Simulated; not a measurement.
The calculation used DFT PBE, scalar-relativistic, plane waves, PAW. Cutoff 420 eV, Γ-centred meshes of about 0.25 Å⁻¹ or finer for metals and 0.3 Å⁻¹ for insulators (2π included), Gaussian smearing. No spin polarisation.

A is a structure of BaGe on record, a cell as deposited in COD. B is the lowest cell that a search over 38 trial structures found without seeing A, relaxed at this level.

A. Space group Cmcm (No. 63), orthorhombic, a = 5.057 Å, b = 11.942 Å, c = 4.299 Å. Ba is surrounded by 7 Ge at 3.44–3.53 Å, 2 Ba at 3.98 Å and 6 Ba at 4.23–4.30 Å; Ge is surrounded by 2 Ge at 2.64 Å and 7 Ba at 3.44–3.53 Å.

B. Space group Cmcm (No. 63), orthorhombic, a = 5.080 Å, b = 12.164 Å, c = 4.344 Å. Ba has 7 Ge at 3.45–3.64 Å, 2 Ba at 3.97 Å and 6 Ba at 4.33–4.34 Å; around Ge lie 2 Ge at 2.68 Å and 7 Ba at 3.45–3.64 Å.

Problem. Did the search find A's structure, and how do the energies compare once A is relaxed?

Solution. A relaxes into the same structure; its volume changes by 3.4 % to 33.55 Å³/atom. The two are level, and the search found it.

Some types were kept out of the candidates beforehand, so the set may lack a known form.

Timing: 3 of the runs behind this (PBE cell relaxation; inputs of 4 atoms) took 36 to 42 s of wall time each, on one thread of AMD EPYC 9R45 (Zen 5). Launch command: `dft run input.yaml --threads 1 --pin off --max-ram 2560MiB --backend cpu --events-out ev --progress --plain --runs-dir out`. The hosts were shared, and the program was a development build.
